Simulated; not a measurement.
# Relaxing Sr2Bi3

All numbers below come from an electronic-structure code, DFT PBE, scalar-relativistic, plane waves, PAW.

The start is a database structure of Sr2Bi3, space group Pnna (No. 52).

Input of the last, converged step (default PAW datasets):

```yaml
crystal:
  lattice:
    - [15.68021786, 0.0, 0.0]
    - [0.0, 6.86928099, 0.0]
    - [0.0, 0.0, 6.66097917]
  atoms:
    - { symbol: Sr, position: [0.25, 0.0, 0.94103069] }
    - { symbol: Sr, position: [0.25, 0.5, 0.55896931] }
    - { symbol: Sr, position: [0.75, 0.0, 0.05896931] }
    - { symbol: Sr, position: [0.75, 0.5, 0.44103069] }
    - { symbol: Sr, position: [0.99989653, 0.75, 0.75] }
    - { symbol: Sr, position: [0.50010347, 0.25, 0.75] }
    - { symbol: Sr, position: [0.00010347, 0.25, 0.25] }
    - { symbol: Sr, position: [0.49989653, 0.75, 0.25] }
    - { symbol: Bi, position: [0.42751201, 0.75, 0.75] }
    - { symbol: Bi, position: [0.07248799, 0.25, 0.75] }
    - { symbol: Bi, position: [0.57248799, 0.25, 0.25] }
    - { symbol: Bi, position: [0.92751201, 0.75, 0.25] }
    - { symbol: Bi, position: [0.15486802, 0.93679175, 0.42192839] }
    - { symbol: Bi, position: [0.34513198, 0.06320825, 0.42192839] }
    - { symbol: Bi, position: [0.34513198, 0.43679175, 0.07807161] }
    - { symbol: Bi, position: [0.15486802, 0.56320825, 0.07807161] }
    - { symbol: Bi, position: [0.84513198, 0.06320825, 0.57807161] }
    - { symbol: Bi, position: [0.65486802, 0.93679175, 0.57807161] }
    - { symbol: Bi, position: [0.65486802, 0.56320825, 0.92192839] }
    - { symbol: Bi, position: [0.84513198, 0.43679175, 0.92192839] }
basis:
  ecutwfc: 420
kpoints:
  mp_grid: { grid: [4, 6, 6] }
hamiltonian:
  xc: pbe
scf:
  occupations: { method: gaussian, width: 0.1 }
output:
  forces: true
  stress: true
  eigenvalues: true
relax:
  adjacent_minimum: "off"
  f_tol: 0.01
  max_steps: 80
  cell: { stress_tol: 0.05 }
```

Launched as:

```bash
dft run input.yaml --threads 4 --pin off --max-ram 10240MiB --backend cpu --events-out ev --progress --plain --runs-dir out
```

The run took 18 min on 4 threads of AMD EPYC 7R43 64-Core Processor (Zen 3), on a shared host, peak memory 4.7 GiB.

The program printed at the end:

```
SCF converged after 5 iterations
Free energy (F): -177126.585201 eV
Harris-Foulkes:  -177126.585201 eV  (|F-HF|=5.82e-11)
Internal energy: -177126.559855 eV  (E = F + TS)
E sigma→0 (E₀):  -177126.572528 eV
Entropy (-TS):   -0.025346 eV (-1.267 meV/atom)
Fermi energy:    8.778735 eV
--- Per-component energies (eV) ---
  E_band       = -2152.019048
  E_kinetic    = 5592.279631
  E_local      = -24808.048245  (includes V_loc(G=0)·N_el)
  E_nonlocal   = 8315.571207
  E_hartree    = 7765.769809
  E_xc         = -3196.918998
  E_vxc        = -3022.562381  (∫ρ·V_xc dr)
  E_paw        = -149518.932999  (= ΣΔE_a)
  E_vpaw       = -3760.793506  (= ΣTr[D̂ρ^β])
  E_aug_tail   = -0.005281  (compensation charges beyond the density's cutoff)
  E_ewald      = -21276.274979
  E_smearing   = -0.025346  (= −TS)
  E_closure    = 0.000000  (closes the sum)
  Σ components = -177126.585201   (vs F -177126.585201, Δ=0.00e0)
--- Forces (eV/Å), atoms counted from 1 ---
  atom   1  Sr     0.00000000     0.00000000     0.00229366
  atom   2  Sr     0.00000000     0.00000000    -0.00229366
  atom   3  Sr     0.00000000     0.00000000    -0.00229366
  atom   4  Sr     0.00000000     0.00000000     0.00229366
  atom   5  Sr     0.00124285     0.00000000     0.00000000
  atom   6  Sr    -0.00124285     0.00000000     0.00000000
  atom   7  Sr    -0.00124285     0.00000000     0.00000000
  atom   8  Sr     0.00124285     0.00000000     0.00000000
  atom   9  Bi     0.00001776     0.00000000     0.00000000
  atom  10  Bi    -0.00001776     0.00000000     0.00000000
  atom  11  Bi    -0.00001776     0.00000000     0.00000000
  atom  12  Bi     0.00001776     0.00000000     0.00000000
  atom  13  Bi    -0.00062442    -0.00089737     0.00084358
  atom  14  Bi     0.00062442     0.00089737     0.00084358
  atom  15  Bi     0.00062442    -0.00089737    -0.00084358
  atom  16  Bi    -0.00062442     0.00089737    -0.00084358
  atom  17  Bi     0.00062442     0.00089737    -0.00084358
  atom  18  Bi    -0.00062442    -0.00089737    -0.00084358
  atom  19  Bi    -0.00062442     0.00089737     0.00084358
  atom  20  Bi     0.00062442    -0.00089737     0.00084358
  max |Σ_I F_I| component: 2.49e-18 eV/Å
--- Stress (GPa, compression-positive) ---
        0.004501       0.000000       0.000000
        0.000000       0.001189       0.000000
        0.000000       0.000000      -0.000059
  P = ⅓ Tr σ = 0.0019 GPa (0.019 kbar)
--- Relaxed structure (5 steps of the walk, 5 accepted, 1 SCFs on fresh bases) ---
  F+E_penalty+E_count = -177126.58520100 eV   max|allowed force component| = 2.294e-3 eV/Å   (the final SCF, on the basis selected at the relaxed cell)
  cell:  # Å, volume = 724.1085 Å³
    - [15.727029, 0.000000, 0.000000]
    - [0.000000, 6.884577, 0.000000]
    - [0.000000, 0.000000, 6.687745]
  atoms:
    - { symbol: Sr, position: [0.25, 0.000000, 0.939238] }
    - { symbol: Sr, position: [0.25, 0.5, 0.560762] }
    - { symbol: Sr, position: [0.75, 0.000000, 0.060762] }
    - { symbol: Sr, position: [0.75, 0.5, 0.439238] }
    - { symbol: Sr, position: [1.000399, 0.750000, 0.75] }
    - { symbol: Sr, position: [0.499601, 0.25, 0.75] }
    - { symbol: Sr, position: [-0.000399, 0.25, 0.25] }
    - { symbol: Sr, position: [0.500399, 0.750000, 0.25] }
    - { symbol: Bi, position: [0.430402, 0.750000, 0.75] }
    - { symbol: Bi, position: [0.069598, 0.25, 0.75] }
    - { symbol: Bi, position: [0.569598, 0.25, 0.25] }
    - { symbol: Bi, position: [0.930402, 0.750000, 0.25] }
    - { symbol: Bi, position: [0.154104, 0.937747, 0.421655] }
    - { symbol: Bi, position: [0.345896, 0.062253, 0.421655] }
    - { symbol: Bi, position: [0.345896, 0.437747, 0.078345] }
    - { symbol: Bi, position: [0.154104, 0.562253, 0.078345] }
    - { symbol: Bi, position: [0.845896, 0.062253, 0.578345] }
    - { symbol: Bi, position: [0.654104, 0.937747, 0.578345] }
    - { symbol: Bi, position: [0.654104, 0.562253, 0.921655] }
    - { symbol: Bi, position: [0.845896, 0.437747, 0.921655] }
```

Total energies depend on the potentials used, so only differences within one code and one set of settings carry meaning.

The result has space group Pnna (No. 52). Around Sr on Wyckoff site c (4 atoms of the primitive cell) lie 6 Bi at 3.50–3.59 Å and 2 Bi at 3.80 Å; Sr on Wyckoff site d (4 atoms of the primitive cell) has 8 Bi at 3.44–3.61 Å; Bi on Wyckoff site d (4 atoms of the primitive cell) has 2 Bi at 3.35 Å, 6 Sr at 3.52–3.61 Å and 2 Bi at 3.92 Å; around Bi on Wyckoff site e (8 atoms of the primitive cell) lie 1 Bi at 3.14 Å, 2 Bi at 3.35–3.46 Å, 4 Sr at 3.44–3.59 Å, 1 Sr at 3.80 Å and 1 Bi at 3.92 Å (next Sr at 4.26 Å).

Against the elements it lies at -0.71 eV/atom. The zero of energy is the elements' standard structures at the same level; no fitted shifts are applied.

The k mesh leaves about 4 meV/atom of noise in metals. Spin–orbit coupling is left out.

A structure relaxed within its symmetry needn't be a true minimum.